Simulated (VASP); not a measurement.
**NaHO: density of states with PBE**

Crystal: NaHO.

```
O Na H
1.0
     3.44960    0.00000    0.00000
     0.00000    3.44357    0.00000
    -2.06780    0.00000    5.73411
O Na H
2 2 2
Direct
  0.16400 0.25000 0.22700
  0.83600 0.75000 0.77300
  0.32000 0.25000 0.82900
  0.68000 0.75000 0.17100
  0.05400 0.25000 0.38600
  0.94600 0.75000 0.61400
```

```json
{
 "Program": "VASP 6.6.1",
 "Task": "density of states",
 "Functional": "PBE",
 "Potentials or basis": "VASP PAW PBE potentials, release 64 (O, Na_pv, H)",
 "Cutoff": "520 eV",
 "k mesh": "6 × 5 × 3",
 "Occupations": "fermi-dirac, width 0.0295 eV",
 "Spin": "collinear spin, typed start",
 "Starting moments": "[0.1667, 0.1667, 0.1667, 0.1667, 0.1667, 0.1667] μB",
 "Dipole correction": "no",
 "k mesh for the DOS": "9 × 8 × 5",
 "Charge": "1",
 "Occupations for the DOS": "tetrahedron",
 "Further INCAR settings": "ALGO = Normal; EDIFF = 1e-06; NELECT = 27.0"
}
```

| Item | Value |
| --- | --- |
| Net moment | 1.00 μB per cell |
| Site moments | O +0.41; Na -0.00; H -0.01 μB |
| Valence electrons inside the program's atomic spheres | O 4.83; Na 6.02; H 0.52 |

Levels at points of the mesh, in eV from the Fermi level:
Spin up:
```
           k point  band 12  band 13  band 14  band 15  band 16  band 17
(0.00, 0.00, 0.00)    -1.01    -0.73    -0.57     2.72     8.39     8.51
(0.00, 0.50, 0.00)    -1.87    -0.78    -0.78     5.47     5.47    10.14
```
Spin down:
```tsv
k point	band 9	band 10	band 11	band 12	band 13	band 14	band 15	band 16	band 17	band 18
(0.00, 0.00, 0.00)	-4.33	-3.13	-0.25	-0.01	0.25	0.36	2.85	8.54	8.62	9.99
(0.00, 0.50, 0.00)	-3.61	-3.61	-0.98	-0.98	0.02	0.02	5.66	5.66	10.27	10.27
```

States per cell in windows of 0.5 eV (zero at the Fermi level; states under -8 eV left out):
```csv
from (eV),up,down,O1_p_up,O2_p_up,O1_p_down,O2_p_down,H5_s_down,H6_s_down
-8.0,0.00,0.00,0.00,0.00,0.00,0.00,0.00,0.00
-7.5,0.00,0.00,0.00,0.00,0.00,0.00,0.00,0.00
-7.0,0.00,0.00,0.00,0.00,0.00,0.00,0.00,0.00
-6.5,0.00,0.00,0.00,0.00,0.00,0.00,0.00,0.00
-6.0,0.00,0.00,0.00,0.00,0.00,0.00,0.00,0.00
-5.5,0.00,0.00,0.00,0.00,0.00,0.00,0.00,0.00
-5.0,0.16,0.00,0.03,0.03,0.00,0.00,0.00,0.00
-4.5,1.02,0.67,0.23,0.23,0.14,0.14,0.06,0.06
-4.0,0.80,1.14,0.20,0.20,0.27,0.27,0.10,0.10
-3.5,0.01,0.22,0.00,0.00,0.06,0.06,0.02,0.02
-3.0,0.00,0.00,0.00,0.00,0.00,0.00,0.00,0.00
-2.5,0.00,0.00,0.00,0.00,0.00,0.00,0.00,0.00
-2.0,1.00,0.00,0.31,0.31,0.00,0.00,0.00,0.00
-1.5,1.34,0.00,0.45,0.45,0.00,0.00,0.00,0.00
-1.0,1.68,1.41,0.59,0.59,0.42,0.42,0.00,0.00
-0.5,0.00,1.58,0.00,0.00,0.52,0.52,0.00,0.00
0.0,0.00,1.00,0.00,0.00,0.35,0.35,0.00,0.00
0.5,0.00,0.00,0.00,0.00,0.00,0.00,0.00,0.00
1.0,0.00,0.00,0.00,0.00,0.00,0.00,0.00,0.00
1.5,0.00,0.00,0.00,0.00,0.00,0.00,0.00,0.00
2.0,0.00,0.00,0.00,0.00,0.00,0.00,0.00,0.00
2.5,0.01,0.00,0.00,0.00,0.00,0.00,0.00,0.00
3.0,0.05,0.03,0.01,0.01,0.00,0.00,0.00,0.00
3.5,0.15,0.11,0.02,0.02,0.01,0.01,0.00,0.00
4.0,0.24,0.20,0.03,0.03,0.03,0.03,0.00,0.00
4.5,0.25,0.29,0.03,0.03,0.04,0.04,0.01,0.01
5.0,0.17,0.19,0.02,0.02,0.02,0.02,0.01,0.01
5.5,0.16,0.17,0.02,0.02,0.02,0.02,0.01,0.01
6.0,0.17,0.16,0.01,0.01,0.01,0.01,0.01,0.01
6.5,0.20,0.20,0.01,0.01,0.01,0.01,0.01,0.01
7.0,0.23,0.22,0.01,0.01,0.02,0.02,0.01,0.01
7.5,0.27,0.24,0.02,0.02,0.02,0.02,0.01,0.01
```

Run time: 110 s on 1 thread of Intel(R) Xeon(R) 6975P-C (Granite Rapids), on a shared host, peak memory 0.34 GiB.

Caveat: the k mesh is coarse (spacing up to 0.37 Å⁻¹), so the values aren't converged; the cell carries a net charge on a neutralising background, which shifts energy and pressure; the cell is charged against a uniform background, so pressure and absolute levels hang on convention.
